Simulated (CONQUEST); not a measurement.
# YN (Fm-3m) in CONQUEST: notebook

One crystal, YN, is run at these levels: LDA, PBEsol; tasks: single point.

Everything below comes from runs of CONQUEST 1.3. Logs are shortened: lines on timing, memory, paths and dates and some standing lists are left out, and cuts for length are marked.

## Step 1: The undisturbed crystal

The structure is cubic, space group Fm-3m (No. 225). The conventional cell has a = 4.877 Å, b = 4.877 Å, c = 4.877 Å, α = 90.00°, β = 90.00°, γ = 90.00°. Y (site symmetry m-3m) is surrounded by 6 N at 2.44 Å. N (site symmetry m-3m) has 6 Y at 2.44 Å as nearest neighbours.

## Step 2: Single point, LDA (atoms moved at random, drawn with an rms of 0.1 Å)

The input, Conquest_input:

```
IO.Title YN
IO.Coordinates coords.dat
IO.FractionalAtomicCoords F
IO.Iprint 2
IO.Iprint_init 1
General.NumberOfSpecies 2
General.PseudopotentialType hamann
AtomMove.TypeOfRun static
AtomMove.FullStress T
Grid.GridCutoff 200
DM.SolutionMethod diagon
Diag.MPMesh T
Diag.GammaCentred T
Diag.MPMeshX 5
Diag.MPMeshY 5
Diag.MPMeshZ 4
Diag.kT 0.00183747
minE.SCTolerance 1e-6
SC.MaxIters 100
IO.AtomChargeOutput T
SC.WaveDependentMetric T
SC.MaxPulay 2
IO.DumpChargeDensity T
IO.DumpTotPot T
%block ChemicalSpeciesLabel
1 88.910 Y
2 14.010 N
%endblock
```

The input, coords.dat:

```
    6.5168334935     0.0000000000     0.0000000000
    0.0000000000     6.5168334935     0.0000000000
    0.0000000000     0.0000000000     9.2161943098
4
  0.2069909238   6.4566733451   9.1834169147 1 T T T
  3.4654076706   3.1982565983   4.5753197598 1 T T T
  0.1105320129   0.2608427774   4.5170503713 2 T T T
  3.3689487596   3.5192595242   9.1251475262 2 T T T
```

Potentials or basis: PseudoDojo NC LDA, SZ, grid cutoff 200 Ha.

Started as:

```console
$ Conquest
```

Log:

```text
Simulation cell dimensions:     6.5168 a0 x     6.5168 a0 x     9.2162 a0

      Atomic coordinates (a0)
         Atom         X         Y         Z  Species
            1    0.2070    6.4567    9.1834        1
            2    3.4654    3.1983    4.5753        1
            3    0.1105    0.2608    4.5171        2
            4    3.3689    3.5193    9.1251        2

         Monkhorst-Pack mesh:   5 x   5 x   4 gamma-centred
        This calculation includes non-local pseudopotentials,
         with a maximum core radius of      8.83777598

    Job title: YN
    Job to be run: static calculation

[... 5 lines left out ...]
      Using Fermi-Dirac smearing

    Integration grid size:     48 x   48 x   60

    Integration grid spacing:  0.136 a0 x 0.136 a0 x 0.154 a0

    Number of species:  2
    --------------------------------------------------------
    |   #  mass (au)  Charge (e)  SF Rad (a0)  NSF  Label  |
    --------------------------------------------------------
    |   1     88.910      11.000        9.063   10  Y      |
    |   2     14.010       5.000        5.683    4  N      |
    --------------------------------------------------------
          SCF tolerance:                 0.00000100
          SCF iterations:               100

    LibXC version:  6. 2. 2
    Using the LDA functional Slater exchange
    Using the LDA functional Perdew & Wang

           radial cut-off to be used is taken to be max PAO cut-off radius for this species:    8.837776

           greatest ang. mom. for making density from PAOs:  2

           radial cut-off to be used is taken to be max PAO cut-off radius for this species:    5.483972

           greatest ang. mom. for making density from PAOs:  1
    Minimum blocs/proc is     2160. Maximum blocs/proc is     2160
    set_atom_dens: In set_atomic_density, electrons :      32.000000000000
 matrix_size & matrix_size_padH =           28          28

    Screened ion int: energy:     -73.528067629405 Ha

    new_SC_potl: Starting.  Tolerance:  0.10000E-05

    PulayMixSC: Starting Pulay mixing, A_up =  0.500 A_dn =  0.500
    PulayMixSC: Spin non-polarised calculation.
    PulayMixSC: with wave dependent metric, q1 =  0.100
          Harris-Foulkes Energy            :      -102.819600229145948 Ha
          (TS=0 as O(N) or entropic contribution is negligible)
          DFT Total Energy                 :      -102.175810458838015 Ha
          Total number of electrons        :        31.999999999999762
    PulayMixSC: Pulay iteration     1 residual:              0.10590E-01
          Harris-Foulkes Energy            :      -102.765565249759803 Ha
          GroundState Energy (E-(1/2)TS)   :      -102.765648531661469 Ha
          Free Energy (E-TS)               :      -102.765731813563136 Ha
          DFT Total Energy                 :      -102.124082355232375 Ha
          Total number of electrons        :        32.000006687759637
    PulayMixSC: Pulay iteration     2 residual:              0.10902E-01
          Harris-Foulkes Energy            :      -102.628593245919248 Ha
          GroundState Energy (E-(1/2)TS)   :      -102.628594370442542 Ha
          Free Energy (E-TS)               :      -102.628595494965822 Ha
          DFT Total Energy                 :      -102.619729522860425 Ha
          Total number of electrons        :        32.000010736003972
    PulayMixSC: Pulay iteration     3 residual:              0.12272E-02
          Harris-Foulkes Energy            :      -102.626250509672360 Ha
          GroundState Energy (E-(1/2)TS)   :      -102.626257282124172 Ha
          Free Energy (E-TS)               :      -102.626264054575969 Ha
          DFT Total Energy                 :      -102.626027891727759 Ha
          Total number of electrons        :        32.000014186808983
    PulayMixSC: Pulay iteration     4 residual:              0.46686E-03
          Harris-Foulkes Energy            :      -102.626144454293282 Ha
          GroundState Energy (E-(1/2)TS)   :      -102.626150774681932 Ha
          Free Energy (E-TS)               :      -102.626157095070582 Ha
          DFT Total Energy                 :      -102.626109320744945 Ha
          Total number of electrons        :        32.000015950198431
    PulayMixSC: Pulay iteration     5 residual:              0.22335E-03
          Harris-Foulkes Energy            :      -102.626121698891652 Ha
          GroundState Energy (E-(1/2)TS)   :      -102.626129006309313 Ha
          Free Energy (E-TS)               :      -102.626136313726960 Ha
          DFT Total Energy                 :      -102.626064738495671 Ha
          Total number of electrons        :        32.000018939611586
    PulayMixSC: Pulay iteration     6 residual:              0.11890E-03
          Harris-Foulkes Energy            :      -102.626129290739868 Ha
          GroundState Energy (E-(1/2)TS)   :      -102.626135176997579 Ha
          Free Energy (E-TS)               :      -102.626141063255290 Ha
          DFT Total Energy                 :      -102.626053596859791 Ha
          Total number of electrons        :        32.000018220350057
    PulayMixSC: Pulay iteration     7 residual:              0.11231E-03
          Harris-Foulkes Energy            :      -102.626109292246696 Ha
          GroundState Energy (E-(1/2)TS)   :      -102.626116008185605 Ha
          Free Energy (E-TS)               :      -102.626122724124514 Ha
          DFT Total Energy                 :      -102.626108523280578 Ha
          Total number of electrons        :        32.000018823234392
    PulayMixSC: Pulay iteration     8 residual:              0.19968E-04
          Harris-Foulkes Energy            :      -102.626109333626317 Ha
          GroundState Energy (E-(1/2)TS)   :      -102.626116011525326 Ha
          Free Energy (E-TS)               :      -102.626122689424321 Ha
          DFT Total Energy                 :      -102.626109216819344 Ha
          Total number of electrons        :        32.000018755740335
    PulayMixSC: Pulay iteration     9 residual:              0.89951E-05
          Harris-Foulkes Energy            :      -102.626109005660993 Ha
          GroundState Energy (E-(1/2)TS)   :      -102.626115676157156 Ha
          Free Energy (E-TS)               :      -102.626122346653318 Ha
          DFT Total Energy                 :      -102.626108989393870 Ha
          Total number of electrons        :        32.000019193369631
    PulayMixSC: Pulay iteration    10 residual:              0.20985E-05
          Harris-Foulkes Energy            :      -102.626109373162421 Ha
          GroundState Energy (E-(1/2)TS)   :      -102.626116024711393 Ha
          Free Energy (E-TS)               :      -102.626122676260366 Ha
          DFT Total Energy                 :      -102.626109363872700 Ha
          Total number of electrons        :        32.000018604901925
    PulayMixSC: Pulay iteration    11 residual:              0.14385E-05
          Harris-Foulkes Energy            :      -102.626109203585855 Ha
          GroundState Energy (E-(1/2)TS)   :      -102.626115863884564 Ha
          Free Energy (E-TS)               :      -102.626122524183259 Ha
          DFT Total Energy                 :      -102.626109203547827 Ha
          Total number of electrons        :        32.000018838293769
    PulayMixSC: Pulay iteration    12 residual:              0.11849E-06
    PulayMixSC: Reached SCF tolerance of  0.11849E-06 after     12 iterations
      | Number of electrons      =        32.000019
      |* band energy as 2Tr[K.H] =       -27.376027468201514 Ha
      |  screened ion-ion energy =       -73.528067629405172 Ha
      |  Ha correction           =        -0.716128891514411 Ha
      |  XC correction           =        -1.005882669219494 Ha
      | GS Energy as E-(1/2)TS   =      -102.626115863884564 Ha
      | Free Energy as E-TS      =      -102.626122524183259 Ha
      |* Harris-Foulkes energy   =      -102.626109203585855 Ha
      |* DFT total energy        =      -102.626109203547827 Ha
      |  estimated accuracy      =        -0.000000000038028 Ha

    force: Forces on atoms (Ha/a0)
    force:  Atom   X              Y              Z
    force:     1  -0.0043728116   0.0071340503   0.0001159491
    force:     2  -0.0043728116   0.0071340503   0.0001159491
    force:     3   0.0040699007  -0.0070567509   0.0003123814
    force:     4   0.0040699007  -0.0070567509   0.0003123814

    force: Maximum force :        0.00713405(Ha/a0) on atom         2 in y direction
    force: Force Residual:        0.00826102 Ha/a0
    force: Total stress:          5.63714430     2.02337091     0.00667579 GPa
                             2.02337091     6.23013577    -0.16277082
                             0.00667579    -0.16277082     9.88921276
    force: Average pressure:     -7.25216427 GPa

    force: Finished force
    get_E_and_F: Change in energy during last step of electronic optimisation:  0.16958E-06

    BIBLIOGRAPHY: Please consider citing the following references in the conquest.bib file

    CONQUEST:         Bowler2002pt, Miyazaki2004, Nakata2020
    Basis:            Bowler2019
    DM:               Bowler:2006xr
    Pseudopotentials: Hamann2013, Bowler2019
    XC references from LibXC:
      P. A. M. Dirac.,  Math. Proc. Cambridge Philos. Soc. 26, 376 (1930)
```

Run time: 45 s. Hardware: 1 thread of Intel Xeon Platinum 8559C (Emerald Rapids), shared host; peak memory 0.88 GiB.

Results:

```yaml
Free_energy: -2792.5991 eV
Pressure: -7.3 GPa
Largest_force: 0.430 eV/Å
Band_gap_on_the_k_mesh: 0.38 eV
Mulliken_charges: Y +0.80; N -0.80 e
```

Forces on the atoms (eV/Å):
```
Y   -0.225  0.367  0.006
Y   -0.225  0.367  0.006
N    0.209 -0.363  0.016
N    0.209 -0.363  0.016
```

Caveat: the atomic basis is small; Mulliken charges move with the basis; an odd mesh through Γ misses points on the zone boundary, where band edges often lie; the basis of atomic orbitals isn't converged, which shifts pressures, moduli and gaps.

(Continued in part 2 of 2.)
